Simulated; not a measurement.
The cell comes from COD entry 9010017, which wasn't checked; take it as a given geometry. The listed cell was then made from it by scaling, straining or moving an atom.

FeNi: DFT, PBE, all-electron LAPW, scalar-relativistic. What sets it apart from a plain run of this crystal: volume scaled by 0.95.

```yaml
crystal:
  lattice:
    - [2.4900595011, 0.0, 0.0]
    - [0.0, 2.4900595011, 0.0]
    - [0.0, 0.0, 3.5212764047]
  atoms:
    - { symbol: Fe, position: [0.0, 0.0, 0.0], spin: 3.0 }
    - { symbol: Ni, position: [0.5, 0.5, 0.5], spin: 1.5 }
magnetization:
  spin_polarized: true
kpoints:
  mp_grid: { grid: [16, 16, 11] }
scf:
  occupations: { method: fermi_dirac, width: 0.05 }
hamiltonian:
  xc: pbe
  pseudopotentials: { kind: all_electron, lapw: { basis_error: 0.001 } }
output:
  forces: true
  stress: true
  eigenvalues: true
```

Output (standing set-up lines are left out):

```
LAPW: plane waves up to 9.018 Å⁻¹, error target 1.0e-3 eV per atom; small_component_spin mean_spin; Fe in spheres of 1.245 Å, 16 of its electrons in bands, Dirac shells []; Ni in spheres of 1.245 Å, 18 of its electrons in bands, Dirac shells []
Crystal: 2 atoms, lattice volume = 21.833 Å³
Basis set: ecut = 309.86826702105515 eV, 263 PW (Γ), exchange–correlation at level 2
iter 1 solved again at ethr=1.14e-4 eV; its pass at ethr=1.00e-1 eV (dr2=3.89e-2 eV) is discarded
SCF iter   1: F=—  HF=-76016.985511 eV  |F-HF|=—  |Δ(HF+E_count)|=         —  Δρ=3.50e-2 (↑3.09e-2 ↓3.50e-2)  dr2=3.90e-2  dr2_m=2.09e-1  M=3.291 μB ∫|m|=3.425 μB  β_m=0.30  ethr=1.14e-4  ⟨swp⟩=3.0  Hψ=95391  notcnv=0
Mixer restart at iter 1: flushing history
preconditioner: auto → none  [metal: Δε(μ)=0.002 eV  Ē_g=11.008 eV  σ=0.050 eV  W_gap=0.01  n_scr=6 (ndim 8)  ℏωp=33.7 eV  f_vac=0.000  D(μ)=1.31/eV (n_scr^D=14)  sad-step TF]
SCF iter   2: F=—  HF=-76017.029696 eV  |F-HF|=—  |Δ(HF+E_count)|=   4.42e-2  Δρ=2.42e-2 (↑2.26e-2 ↓2.42e-2)  dr2=1.10e-2  dr2_m=1.06e-1  M=3.270 μB ∫|m|=3.437 μB  β_m=0.60  ethr=1.14e-4  ⟨swp⟩=2.0  Hψ=37271  notcnv=0  defer=1
SCF iter   3: F=—  HF=-76017.186775 eV  |F-HF|=—  |Δ(HF+E_count)|=   1.57e-1  Δρ=1.86e-2 (↑1.01e-2 ↓1.86e-2)  dr2=3.16e-1  dr2_m=7.42e-3  M=3.180 μB ∫|m|=3.418 μB  β_m=0.44  ethr=3.24e-5  ⟨swp⟩=3.0  Hψ=44614  notcnv=0
SCF iter   4: F=—  HF=-76017.086946 eV  |F-HF|=—  |Δ(HF+E_count)|=   9.98e-2  Δρ=2.68e-3 (↑8.14e-4 ↓2.68e-3)  dr2=3.39e-3  dr2_m=2.11e-4  M=3.203 μB ∫|m|=3.465 μB  β_m=0.37  ethr=3.24e-5  ⟨swp⟩=3.0  Hψ=43829  notcnv=0
iter 5 solved again at ethr=8.07e-7 eV; its pass at ethr=9.98e-6 eV (dr2=2.74e-4 eV) is discarded
SCF iter   5: F=—  HF=-76017.085639 eV  |F-HF|=—  |Δ(HF+E_count)|=         —  Δρ=1.18e-3 (↑5.26e-4 ↓1.18e-3)  dr2=2.74e-4  dr2_m=8.22e-5  M=3.207 μB ∫|m|=3.470 μB  β_m=0.63  ethr=8.07e-7  ⟨swp⟩=2.0  Hψ=59833  notcnv=0
the basis was enlarged: its passes take 943.0 KiB over the memory plan, 2 of 2 planned eigensolver slots
SCF iter   6: F=—  HF=-76017.086641 eV  |F-HF|=—  |Δ(HF+E_count)|=   1.00e-3  Δρ=4.34e-4 (↑3.20e-4 ↓4.34e-4)  dr2=1.15e-5  dr2_m=2.49e-5  M=3.207 μB ∫|m|=3.478 μB  β_m=0.82  ethr=8.07e-7  ⟨swp⟩=2.4  Hψ=35101  notcnv=0
SCF iter   7: F=—  HF=-76017.086801 eV  |F-HF|=—  |Δ(HF+E_count)|=   1.59e-4  Δρ=8.19e-5 (↑5.26e-5 ↓8.19e-5)  dr2=2.09e-6  dr2_m=5.17e-7  M=3.205 μB ∫|m|=3.483 μB  β_m=0.89  ethr=3.37e-8  ⟨swp⟩=3.0  Hψ=38976  notcnv=0
SCF iter   8: F=—  HF=-76017.086801 eV  |F-HF|=—  |Δ(HF+E_count)|=   7.08e-7  Δρ=3.48e-5 (↑2.72e-5 ↓3.48e-5)  dr2=1.90e-6  dr2_m=3.38e-8  M=3.205 μB ∫|m|=3.484 μB  β_m=0.78  ethr=6.15e-9  ⟨swp⟩=3.0  Hψ=37107  notcnv=0
SCF iter   9: F=—  HF=-76017.086801 eV  |F-HF|=—  |Δ(HF+E_count)|=   2.25e-7  Δρ=5.53e-6 (↑4.06e-6 ↓5.53e-6)  dr2=3.04e-8  dr2_m=9.53e-10  M=3.205 μB ∫|m|=3.484 μB  β_m=0.84  ethr=5.60e-9  ⟨swp⟩=2.0  Hψ=34836  notcnv=0
SCF iter  10: F=—  HF=-76017.086801 eV  |F-HF|=—  |Δ(HF+E_count)|=   5.72e-9  Δρ=1.11e-6 (↑5.22e-7 ↓1.11e-6)  dr2=5.59e-10  dr2_m=7.66e-11  M=3.205 μB ∫|m|=3.484 μB  β_m=0.91  ethr=8.95e-11  ⟨swp⟩=2.0  Hψ=34832  notcnv=0
SCF iter  11: F=-76017.086801 eV  HF=-76017.086801 eV  |F-HF|=5.09e-10  |Δ(HF+E_count)|=   1.00e-9  Δρ=3.44e-7 (↑1.77e-7 ↓3.44e-7)  dr2=1.12e-10  dr2_m=3.01e-12  M=3.205 μB ∫|m|=3.484 μB  ethr=1.64e-12  ⟨swp⟩=2.2  Hψ=35089  notcnv=0
SCF 1 converged in 11 iterations: F = -76017.086801 eV  dr2 = 1.12e-10
SCF converged after 11 iterations
Magnetization: 3.2053 μB (18.6026 up, 15.3974 down)
Absolute magnetization: 3.4840 μB (∫|ρ↑−ρ↓|)
Spin contamination: 0.0760 ħ² per cell (⟨S²⟩ above its minimum at these occupations)
Per-site moments (μB) at R_I (Å): [(2.623975222742482, 1.2449591945455825), (0.651562877396227, 1.2450297319976042)]
Free energy (F): -76017.086801 eV
Harris-Foulkes:  -76017.086801 eV  (|F-HF|=5.09e-10)
Internal energy: -76017.076134 eV  (E = F + TS)
E sigma→0 (E₀):  -76017.081468 eV
Entropy (-TS):   -0.010667 eV (-5.333 meV/atom)
Fermi energy:    19.074539 eV
--- Per-component energies (eV) ---
  E_band       = -477.886180
  E_kinetic    = 77159.700017
  E_xc         = -3254.378592
  E_electrostatic = -149922.397559  (all electrons and nuclei)
  E_smearing   = -0.010667  (= −TS)
  E_closure    = 0.000000  (closes the sum)
  E_atoms      = -76000.760518  (free atoms, spherical and without spin; not in F)
  Σ components = -76017.086801   (vs F -76017.086801, Δ=0.00e0)
  Basis errors (estimates in eV, not in F): energy 2.3e-4 per atom: plane waves 1.8e-4 (9.2e-5 summed), levels above the bands 6.0e-96, relativity 7.6e-9, radial functions 4.9e-5, core shells 5.2e-9; eigenvalues (radial functions only) 8.8e-7; not estimated: angular momenta, meshes, grids; target (lapw.basis_error) 1.0e-3; muffin-tin radii Fe 1.245 Å, Ni 1.245 Å
--- Forces (eV/Å), atoms counted from 1 ---
  atom   1  Fe     0.00000000     0.00000000     0.00000000
  atom   2  Ni     0.00000000     0.00000000     0.00000000
  max |Σ_I F_I| component: 8.63e-32 eV/Å
--- Stress (GPa, compression-positive) ---
        6.679595       0.000000       0.000000
        0.000000       6.679595       0.000000
        0.000000       0.000000       8.339701
  P = ⅓ Tr σ = 7.2330 GPa (72.330 kbar)
--- Band table (eV; the first three rows and the last of 540) ---
  k-point 0 ↑: bands = ["-84.7381", "-69.3655", "-45.1282", "-45.0469", "-45.0469", "-35.5334", "-35.2109", "-35.2109", "9.9636", "13.7895", "14.4914", "16.4538", "16.4538", "16.4724", "17.5004", "17.6311", "18.4344", "18.6931", "18.6931", "21.4453", "28.6090", "33.7432", "33.7432", "38.7774"]
  k-point 1 ↑: bands = ["-84.7381", "-69.3656", "-45.1282", "-45.0468", "-45.0468", "-35.5340", "-35.2109", "-35.2109", "10.0734", "13.8093", "14.5276", "16.4281", "16.4878", "16.4878", "17.4600", "17.6468", "18.4176", "18.6305", "18.6305", "20.9050", "29.3134", "33.9172", "33.9172", "38.7932"]
  k-point 2 ↑: bands = ["-84.7381", "-69.3656", "-45.1281", "-45.0468", "-45.0468", "-35.5358", "-35.2110", "-35.2110", "10.3979", "13.8499", "14.6342", "16.2998", "16.5888", "16.5888", "17.3450", "17.6926", "18.3684", "18.4542", "18.4542", "19.7194", "30.9987", "34.4261", "34.4261", "38.8407"]
  k-point 269 ↓: bands = ["-83.7856", "-66.2714", "-44.2542", "-44.2542", "-44.1968", "-32.5370", "-32.5370", "-32.4250", "15.5333", "16.3758", "16.4139", "16.4139", "17.4750", "17.4750", "18.3295", "19.4695", "20.3460", "21.5481", "26.8978", "26.8978", "28.2420", "28.2420", "29.3856", "29.6549"]
```

The magnetic state is the one reached from the start moments; no search over orders was made, so it needn't be the ground state.

Timing: the run behind this (2 atoms in its input) took 2.7 min (wall time) on one thread (processor not recorded). The program was a development build.
